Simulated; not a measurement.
The system is YbSe.

```xyz
2
Lattice="0.0000 2.9335 2.9335 2.9335 0.0000 2.9335 2.9335 2.9335 0.0000" Properties=species:S:1:pos:R:3 pbc="T T T"
Yb    0.0000    0.0000    0.0000
Se    2.9335    2.9335    2.9335
```

Base run:

- Program: an electronic-structure code
- Functional: PBEsol
- Potentials or basis: all-electron LAPW, scalar-relativistic
- Cutoff: 248 eV
- Density cutoff: 991 eV
- Basis error allowed: 0.001 eV/atom
- k mesh: 8 × 8 × 8
- Occupations: fermi-dirac, width 0.05 eV
- Spin: collinear spin, ferromagnetic start
- Starting moments: [1.0, 0.0] μB
- Hubbard terms: Yb f U = 4 eV

Its results: band gap on the k mesh 0.37 eV, indirect (least direct gap 0.68 eV); pressure -1.1 GPa; net moment 0.00 μB per cell.

Q: After a change of settings the same cell gave: band gap on the k mesh 0.85 eV, indirect (least direct gap 1.36 eV); pressure -0.5 GPa; net moment 0.00 μB per cell. Which change was it?
A. hubbard terms from Yb f U = 4 eV to Yb f U = 6 eV
B. hubbard terms from Yb f U = 4 eV to Yb f U = 8 eV
C. potentials or basis from all-electron LAPW, scalar-relativistic to all-electron LAPW, non-relativistic; hubbard terms from Yb f U = 4 eV to none

A: A.

Caveats: the magnetic state may not be the lowest; an open f shell can end in a state above the lowest; U is the effective U less J, on atomic orbitals that reach past the spheres; spin-orbit coupling is left out, which moves the levels of the heavy elements.

Not every run made on this cell is shown here.

Cost: 10 timed runs behind this (inputs of 2 atoms) needed 26 s to 3 min of wall time each (median 46 s), on 2 threads of various AMD EPYC, Arm Neoverse and Intel Xeon processors. Launch command: `dft run input.yaml --threads 2 --pin off --max-ram 6144MiB --backend cpu --events-out ev --progress --plain --runs-dir out`. The hosts were shared with other jobs. The program was a development build.
